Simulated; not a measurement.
ScAs:

```
As Sc
1.0
     0.00000    2.73200    2.73200
     2.73200    0.00000    2.73200
     2.73200    2.73200    0.00000
As Sc
1 1
Direct
  0.50000 0.50000 0.50000
  0.00000 0.00000 0.00000
```

Base run:

| Quantity | Value |
| --- | --- |
| Program | unnamed code |
| Functional | revPBE |
| Potentials or basis | all-electron LAPW, scalar-relativistic |
| Cutoff | 235 eV (chosen from the basis error) |
| Basis error allowed | 0.001 eV/atom |
| k mesh | 8 × 8 × 8 |
| Occupations | fermi-dirac, width 0.05 eV |
| Spin | no spin polarisation |

Its results: pressure 2.8 GPa.

The run is repeated on the same cell with these changes: functional from revPBE to BLYP. What comes out?

Pressure 4.8 GPa.

Of two timed runs behind this, the shorter needed 8.9 s of wall time and the longer 9.6 s, on one thread of Arm Neoverse V1 or Intel Xeon Platinum 8259CL (Skylake/Cascade Lake). Shared hosts; development build.
